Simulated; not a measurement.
Structure from Materials Project entry mp-21462 (possibly hypothetical), not relaxed further.

An input for Eu and the output that it gave: DFT, r2SCAN, all-electron LAPW, scalar-relativistic.

Command: `dft run input.yaml --threads 1 --pin off --max-ram 3072MiB --backend cpu --events-out ev --progress --plain --runs-dir out` The run took about 220 s on 1 thread of a shared machine.

```yaml
crystal:
  lattice:
    - [1.99706651, -3.47970938, 0.0]
    - [1.99706651, 3.47970938, 0.0]
    - [0.0, 0.0, 6.34072505]
  atoms:
    - { symbol: Eu, position: [0.83686714, 0.16313286, 0.75], spin: 7.0 }
    - { symbol: Eu, position: [0.16313286, 0.83686714, 0.25], spin: 7.0 }
magnetization:
  spin_polarized: true
kpoints:
  mp_grid: { grid: [12, 12, 7] }
  band_path:
    path:
      - [0.0, 0.0, 0.0]
      - [-0.5, 0.5, 0.0]
      - [-0.3323453573, 0.6676546427, 0.0]
      - [0.3323453573, 0.3323453573, 0.0]
      - [0.0, 0.0, 0.0]
      - [0.0, 0.0, 0.5]
      - [0.3323453573, 0.3323453573, 0.5]
      - [-0.3323453573, 0.6676546427, 0.5]
      - [-0.5, 0.5, 0.5]
    npoints: 8
scf:
  occupations: { method: fermi_dirac, width: 0.05 }
hamiltonian:
  xc: r2scan
  pseudopotentials: { kind: all_electron, lapw: { basis_error: 0.0005 } }
output:
  forces: true
  stress: true
  eigenvalues: true
  populations: true
  dos: { projected: true, de: 0.2, e_range: [-14, 8] }
```

What the program printed:

```
Eu: projections on atomic orbitals take those of the free atom 1s2 2s2 2p6 3s2 3p6 3d10 4s2 4p6 4d10 4f7 5s2 5p6 5d0 6s2, of charge +0.00 (hamiltonian.pseudopotentials.projection_atoms)
LAPW: plane waves up to 6.828 Å⁻¹, error target 5.0e-4 eV per atom; small_component_spin mean_spin; Eu in spheres of 1.950 Å, 27 of its electrons in bands, Dirac shells []
Engine: dft
Pseudopotentials: kind: all_electron
Pseudopotential: Eu, LAPW, valence charge 27, Koelling and Harmon's equation, gaussian nucleus
Functional definition: r2SCAN
  parameter k0 = 0.174
  parameter k1 = 0.065
  parameter a1 = 4.9479
  exchange = r2scan_x(k0 = k0, k1 = k1, a1 = a1)
  correlation = r2scan_c
Crystal: 2 atoms, lattice volume = 88.126 Å³
Basis set: ecut = 177.65053198411422 eV, 479 PW (Γ), exchange–correlation at level 3
Bands: 41, of which v1, the nominal top of the filled ones, is band 27 counted from 1 (26 counted from 0)
Symmetry: 8 space group operations
Space group: Cmcm (ITA 63), of the structure as read, at distance tolerance 4.5e-5 Å
Magnetic group: BNS 63.457 (UNI 555), of the structure as read, at distance tolerance 4.5e-5 Å
k-points: 172 of 1008
Non-local potential: Eu, projectors of the file, none
Initial density: superposition of atomic densities (chi_scale 0.1, normalization cell)
Starting moments: Σ|m| = 14 μB on 2 of 2 sites
Initial wavefunctions: plane waves of lowest kinetic energy (no species holds an atomic orbital)
Functional: x = r2scan, c = r2scan; τ floored in thin density (d = 2e-4 eV/Å³)
iter 1 solved again at ethr=5.16e-5 eV; its pass at ethr=1.00e-1 eV (dr2=2.79e-2 eV) is discarded
SCF iter   1: F=—  HF=-590208.707128 eV  |F-HF|=—  |Δ(HF+E_count)|=         —  Δρ=4.20e-3 (↑4.20e-3 ↓3.85e-3)  dr2=2.78e-2  dr2_τ=7.53e0  dr2_m=9.35e-3  M=14.587 μB ∫|m|=14.587 μB  β_m=1.00  ethr=5.16e-5  ⟨swp⟩=3.0  Hψ=92288  notcnv=0
Mixer restart at iter 1: flushing history
preconditioner: auto → Kerker (q_TF=auto, 2.514 Å⁻¹)  [metal: Δε(μ)=0.002 eV  Ē_g=12.184 eV  σ=0.050 eV  W_gap=0.01  n_scr=22 (ndim 8)  ℏωp=21.7 eV  f_vac=0.000  D(μ)=2.98/eV (n_scr^D=22)]
spin=Collinear: Kerker preconditioning applied to the charge; magnetization (m = ρ↑ − ρ↓) channel mixes plain (no charge-response kernel on spin).
SCF iter   2: F=—  HF=-590210.418390 eV  |F-HF|=—  |Δ(HF+E_count)|=    1.71e0  Δρ=3.32e-3 (↑3.32e-3 ↓2.95e-3)  dr2=1.58e-2  dr2_τ=6.49e-3  dr2_m=5.62e-3  M=15.042 μB ∫|m|=15.043 μB  β_m=1.00  ethr=5.15e-5  ⟨swp⟩=3.0  Hψ=45814  notcnv=0  κ⁻¹=1.0e0(r=1)
SCF iter   3: F=—  HF=-590210.506006 eV  |F-HF|=—  |Δ(HF+E_count)|=   8.76e-2  Δρ=2.52e-3 (↑2.52e-3 ↓1.98e-3)  dr2=1.15e-2  dr2_τ=2.96e-4  dr2_m=2.41e-3  M=15.441 μB ∫|m|=15.442 μB  β_m=1.00  ethr=2.93e-5  ⟨swp⟩=3.0  Hψ=47364  notcnv=0  κ⁻¹=7.9e-3(r=2)
SCF iter   4: F=—  HF=-590210.538914 eV  |F-HF|=—  |Δ(HF+E_count)|=   3.29e-2  Δρ=1.91e-3 (↑1.91e-3 ↓1.55e-3)  dr2=9.35e-3  dr2_τ=2.47e-4  dr2_m=1.10e-3  M=15.676 μB ∫|m|=15.676 μB  β_m=1.00  ethr=2.12e-5  ⟨swp⟩=3.0  Hψ=45626  notcnv=0  κ⁻¹=8.1e-4(r=3)
SCF iter   5: F=—  HF=-590210.564472 eV  |F-HF|=—  |Δ(HF+E_count)|=         —  Δρ=1.25e-3 (↑1.25e-3 ↓1.12e-3)  dr2=7.18e-3  dr2_τ=1.89e-4  dr2_m=2.44e-4  M=16.093 μB ∫|m|=16.093 μB  β_m=1.00  ethr=1.73e-5  ⟨swp⟩=3.1  Hψ=47878  notcnv=0  κ⁻¹=8.1e-4(r=3)
the basis was enlarged: its passes take 18.5 MiB over the memory plan, 2 of 2 planned eigensolver slots
SCF iter   6: F=—  HF=-590210.571403 eV  |F-HF|=—  |Δ(HF+E_count)|=   6.93e-3  Δρ=1.12e-3 (↑1.12e-3 ↓9.68e-4)  dr2=6.03e-3  dr2_τ=2.63e-5  dr2_m=1.44e-4  M=16.190 μB ∫|m|=16.190 μB  β_m=1.00  ethr=1.33e-5  ⟨swp⟩=2.5  Hψ=42445  notcnv=0  κ⁻¹=3.0e-5(r=4)
SCF iter   7: F=—  HF=-590210.580735 eV  |F-HF|=—  |Δ(HF+E_count)|=   9.33e-3  Δρ=6.66e-4 (↑4.60e-4 ↓6.66e-4)  dr2=1.13e-3  dr2_τ=5.79e-5  dr2_m=1.42e-4  M=16.452 μB ∫|m|=16.452 μB  β_m=1.00  ethr=1.12e-5  ⟨swp⟩=3.3  Hψ=48282  notcnv=0  κ⁻¹=6.2e-6(r=5)
SCF iter   8: F=—  HF=-590210.583567 eV  |F-HF|=—  |Δ(HF+E_count)|=   2.83e-3  Δρ=3.93e-4 (↑3.40e-4 ↓3.93e-4)  dr2=8.02e-4  dr2_τ=1.20e-5  dr2_m=1.75e-5  M=16.388 μB ∫|m|=16.388 μB  β_m=1.00  ethr=2.09e-6  ⟨swp⟩=3.0  Hψ=43876  notcnv=0  κ⁻¹=5.7e-6(r=6)
iter 9 solved again at ethr=1.43e-7 eV; its pass at ethr=1.48e-6 eV (dr2=7.70e-5 eV) is discarded
SCF iter   9: F=—  HF=-590210.584166 eV  |F-HF|=—  |Δ(HF+E_count)|=   6.00e-4  Δρ=2.78e-4 (↑2.17e-4 ↓2.78e-4)  dr2=7.69e-5  dr2_τ=1.32e-6  dr2_m=4.11e-5  M=16.423 μB ∫|m|=16.423 μB  β_m=1.00  ethr=1.43e-7  ⟨swp⟩=2.0  Hψ=70629  notcnv=0  κ⁻¹=3.1e-6(r=7)
SCF iter  10: F=—  HF=-590210.585357 eV  |F-HF|=—  |Δ(HF+E_count)|=   1.19e-3  Δρ=8.39e-5 (↑6.46e-5 ↓8.39e-5)  dr2=2.10e-5  dr2_τ=2.17e-6  dr2_m=1.52e-6  M=16.379 μB ∫|m|=16.379 μB  β_m=1.00  ethr=1.42e-7  ⟨swp⟩=3.5  Hψ=46566  notcnv=0  κ⁻¹=2.7e-6(r=8)
SCF iter  11: F=—  HF=-590210.585592 eV  |F-HF|=—  |Δ(HF+E_count)|=   2.36e-4  Δρ=4.46e-5 (↑3.51e-5 ↓4.46e-5)  dr2=7.35e-6  dr2_τ=2.95e-7  dr2_m=2.51e-7  M=16.357 μB ∫|m|=16.357 μB  β_m=1.00  ethr=3.89e-8  ⟨swp⟩=3.5  Hψ=46017  notcnv=0  κ⁻¹=4.1e-5(r=8)
SCF iter  12: F=—  HF=-590210.585629 eV  |F-HF|=—  |Δ(HF+E_count)|=   3.70e-5  Δρ=2.76e-5 (↑2.38e-5 ↓2.76e-5)  dr2=3.18e-6  dr2_τ=7.02e-7  dr2_m=1.17e-7  M=16.354 μB ∫|m|=16.354 μB  β_m=1.00  ethr=1.36e-8  ⟨swp⟩=3.3  Hψ=44213  notcnv=0  κ⁻¹=1.3e-4(r=8)
SCF iter  13: F=—  HF=-590210.585637 eV  |F-HF|=—  |Δ(HF+E_count)|=   7.45e-6  Δρ=2.21e-5 (↑1.95e-5 ↓2.21e-5)  dr2=1.74e-6  dr2_τ=2.59e-7  dr2_m=1.01e-7  M=16.359 μB ∫|m|=16.359 μB  β_m=1.00  ethr=5.89e-9  ⟨swp⟩=3.3  Hψ=44123  notcnv=0  κ⁻¹=2.8e-5(r=8)
SCF iter  14: F=—  HF=-590210.585646 eV  |F-HF|=—  |Δ(HF+E_count)|=   9.64e-6  Δρ=8.00e-6 (↑7.00e-6 ↓8.00e-6)  dr2=3.71e-7  dr2_τ=8.76e-8  dr2_m=5.77e-9  M=16.356 μB ∫|m|=16.356 μB  β_m=1.00  ethr=3.22e-9  ⟨swp⟩=3.4  Hψ=44597  notcnv=0  κ⁻¹=3.3e-5(r=8)
SCF iter  15: F=—  HF=-590210.585647 eV  |F-HF|=—  |Δ(HF+E_count)|=   8.41e-7  Δρ=5.60e-6 (↑5.09e-6 ↓5.60e-6)  dr2=1.91e-7  dr2_τ=6.04e-9  dr2_m=3.06e-9  M=16.356 μB ∫|m|=16.357 μB  β_m=1.00  ethr=6.87e-10  ⟨swp⟩=3.3  Hψ=43868  notcnv=0  κ⁻¹=9.6e-5(r=8)
SCF iter  16: F=—  HF=-590210.585648 eV  |F-HF|=—  |Δ(HF+E_count)|=   3.25e-7  Δρ=3.64e-6 (↑3.05e-6 ↓3.64e-6)  dr2=7.74e-8  dr2_τ=7.96e-9  dr2_m=8.06e-10  M=16.357 μB ∫|m|=16.357 μB  β_m=1.00  ethr=3.54e-10  ⟨swp⟩=3.4  Hψ=44060  notcnv=0  κ⁻¹=3.0e-5(r=8)
iter 17 did not close the SCF: its close was put off for a basis of augmented plane waves that was refined there (scf_convergence_deferred on its scf_iter line)
SCF iter  17: F=-590210.585648 eV  HF=-590210.585648 eV  |F-HF|=4.68e-8  |Δ(HF+E_count)|=   1.21e-7  Δρ=2.62e-6 (↑2.62e-6 ↓2.46e-6)  dr2=2.84e-8  dr2_τ=2.81e-10  dr2_m=2.01e-9  M=16.357 μB ∫|m|=16.357 μB  β_m=1.00  ethr=1.43e-10  ⟨swp⟩=3.0  Hψ=43577  notcnv=0  κ⁻¹=1.9e-5(r=8)
SCF iter  18: F=—  HF=-590210.585671 eV  |F-HF|=—  |Δ(HF+E_count)|=         —  Δρ=1.39e-6 (↑1.39e-6 ↓1.14e-6)  dr2=1.16e-8  dr2_τ=8.54e-10  dr2_m=1.14e-10  M=16.358 μB ∫|m|=16.358 μB  β_m=1.00  ethr=5.27e-11  ⟨swp⟩=3.4  Hψ=44689  notcnv=0  κ⁻¹=1.9e-5(r=8)
the basis was enlarged: its passes take 21.8 MiB over the memory plan, 2 of 2 planned eigensolver slots
SCF iter  19: F=-590210.585672 eV  HF=-590210.585671 eV  |F-HF|=2.34e-8  |Δ(HF+E_count)|=   3.43e-7  Δρ=1.29e-6 (↑1.29e-6 ↓1.04e-6)  dr2=1.01e-8  dr2_τ=2.39e-9  dr2_m=8.17e-11  M=16.358 μB ∫|m|=16.358 μB  ethr=2.15e-11  ⟨swp⟩=3.0  Hψ=42848  notcnv=0
SCF 1 converged in 19 iterations: F = -590210.585672 eV  dr2 = 1.01e-8
NSCF: frozen V_eff on 65 k-points
this state was not tested for a lower state beside it, because the mixer in use, unlike msr1, does not test its closes by its own steps (another_mixer; see scf.mixing.algorithm and scf.lower_state_search)
SCF converged after 19 iterations
Magnetization: 16.3580 μB (35.1790 up, 18.8210 down)
Absolute magnetization: 16.3581 μB (∫|ρ↑−ρ↓|)
Spin contamination: 0.0182 ħ² per cell (⟨S²⟩ above its minimum at these occupations)
Per-site moments (μB) at R_I (Å): [(7.753490628983911, 1.949802056495064), (7.753490628983911, 1.949802056495064)]
Free energy (F): -590210.585672 eV
Harris-Foulkes:  -590210.585671 eV  (|F-HF|=2.34e-8)
Internal energy: -590210.558233 eV  (E = F + TS)
E sigma→0 (E₀):  -590210.571952 eV
Entropy (-TS):   -0.027438 eV (-13.719 meV/atom)
Fermi energy:    10.283819 eV
--- Per-component energies (eV) ---
  E_band       = -2496.485489
  E_kinetic    = 639771.132980
  E_xc         = -13314.673204
  E_electrostatic = -1216667.018010  (all electrons and nuclei)
  E_smearing   = -0.027438  (= −TS)
  E_closure    = 0.000000  (closes the sum)
  Σ components = -590210.585672   (vs F -590210.585672, Δ=0.00e0)
  Basis errors (estimates in eV, not in F): energy 8.5e-5 per atom: plane waves 6.2e-5 (3.5e-5 summed), levels above the bands 5.4e-27, relativity 4.8e-7, radial functions 2.3e-5, core shells 6.4e-8; eigenvalues (radial functions only) 5.6e-7; not estimated: angular momenta, meshes, grids; target (lapw.basis_error) 5.0e-4; muffin-tin radii Eu 1.950 Å
--- Forces (eV/Å), atoms counted from 1 ---
  atom   1  Eu     0.00000000     0.01993922     0.00000000
  atom   2  Eu     0.00000000    -0.01993922     0.00000000
  max |Σ_I F_I| component: 0.00e0 eV/Å
--- Stress (GPa, compression-positive) ---
       -0.291982       0.000000       0.000000
        0.000000      -0.269226       0.000000
        0.000000       0.000000      -0.307868
  P = ⅓ Tr σ = -0.2897 GPa (-2.897 kbar)
--- Band table (eV; the first three rows and the last of 344) ---
  k-point 0 ↑: bands = ["-125.2668", "-125.2668", "-125.2656", "-125.2656", "-125.2588", "-125.2588", "-125.2505", "-125.2505", "-125.2504", "-125.2504", "-32.6613", "-32.6277", "-11.1432", "-10.7760", "-10.7673", "-10.7091", "-10.7074", "-10.7022", "5.3123", "8.2030", "9.6525", "9.6685", "9.6777", "9.6781", "9.6952", "9.7095", "9.7139", "9.7170", "9.7431", "9.7443", "9.7468", "9.7483", "9.7888", "9.7947", "10.4705", "12.0255", "12.1277", "12.3666", "12.6887", "12.7006", "13.1602"]
  k-point 1 ↑: bands = ["-125.2668", "-125.2668", "-125.2656", "-125.2656", "-125.2588", "-125.2588", "-125.2505", "-125.2505", "-125.2504", "-125.2504", "-32.6596", "-32.6294", "-11.1225", "-10.7727", "-10.7644", "-10.7253", "-10.7120", "-10.7109", "5.4308", "8.0411", "9.6399", "9.6459", "9.6643", "9.6718", "9.6867", "9.7137", "9.7163", "9.7251", "9.7298", "9.7402", "9.7733", "9.7766", "9.7891", "9.7944", "10.5081", "11.9685", "12.0586", "12.2283", "12.5797", "12.5901", "13.3531"]
  k-point 2 ↑: bands = ["-125.2668", "-125.2668", "-125.2656", "-125.2656", "-125.2588", "-125.2588", "-125.2505", "-125.2505", "-125.2504", "-125.2504", "-32.6550", "-32.6341", "-11.0639", "-10.7894", "-10.7630", "-10.7564", "-10.7204", "-10.7201", "5.7736", "7.5781", "9.6013", "9.6331", "9.6598", "9.6652", "9.6892", "9.6899", "9.7040", "9.7486", "9.7495", "9.7553", "9.7897", "9.7936", "9.7936", "9.7942", "10.6634", "11.8648", "11.9050", "11.9700", "12.3425", "12.3449", "13.8069"]
  k-point 171 ↓: bands = ["-117.9557", "-117.9557", "-117.9241", "-117.9241", "-117.9207", "-117.9207", "-117.9188", "-117.9188", "-117.9183", "-117.9183", "-28.7691", "-28.7666", "-8.3202", "-8.2989", "-7.9945", "-7.9851", "-7.9658", "-7.9576", "10.2518", "10.3709", "12.1279", "12.2307", "12.9799", "13.0856", "14.2893", "14.8343", "15.6114", "15.7714", "16.0462", "16.0702", "16.1895", "16.2132", "16.2968", "16.3002", "16.3024", "16.3176", "16.3416", "16.3542", "16.4736", "16.5448", "17.2227"]
--- Löwdin populations: 2 sites ---
  site symbol       q [e]    m [muB]
     0     Eu     62.9310     8.1219
     1     Eu     62.9310     8.1219
  spilling = 0.001095 (of n_electrons = 126.000000)
```

Semilocal functionals without a Hubbard term describe localised f shells poorly; where the shell is localised, the real material differs.

The magnetic state is the one reached from the start moments; no search over orders was made, so it needn't be the ground state.
